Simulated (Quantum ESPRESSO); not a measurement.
**AlAs in Quantum ESPRESSO: the effect of functional**

The system is AlAs.

```xyz
2
Lattice="0.0000 2.8304 2.8304 2.8304 0.0000 2.8304 2.8304 2.8304 0.0000" Properties=species:S:1:pos:R:3 pbc="T T T"
As    4.2456    4.2456    4.2456
Al    0.0000    0.0000    0.0000
```

Alike in all runs:

- Program: Quantum ESPRESSO 7.5
- Task: dielectric tensor
- k mesh: 6 × 6 × 6, shifted
- Occupations: fermi-dirac, width 0.05 eV
- Spin: no spin polarisation

**Question.** One run gave: pressure 5.1 GPa; dielectric constant 8.72 mean. Which functional did it use?
A. LDA
B. AM05
C. BLYP
D. PBEsol
E. WC

**Answer.** C.

```tsv
functional	potentials or basis	cutoff	pressure (GPa)	dielectric constant (mean)
LDA	PseudoDojo 0.4.1 SR LDA standard	1088 eV	-1.5	9.55
PBEsol	PseudoDojo 0.4.1 SR PBEsol standard	1143 eV	0.5	9.47
WC	PseudoDojo 0.4.1 SR PBE standard	1143 eV	0.7	9.44
BLYP	PseudoDojo 0.4.1 SR PBE standard	1143 eV	5.1	8.72
AM05	PseudoDojo 0.4.1 SR PBE standard	1143 eV	0.8	9.35
```

Caveats: the potentials were made for another functional, which shifts forces and pressure (some runs); the cell is more than 3 GPa from zero pressure, which shifts response properties (some runs).

Runs at the PBE level aren't shown here.

Run times: 5 timed runs behind this (inputs of 2 atoms) needed 13 to 14 min of wall time each (median 14 min), on one thread of Intel Xeon at 2.5 GHz (Skylake/Cascade Lake). The hosts were shared with other jobs, which can slow a run.
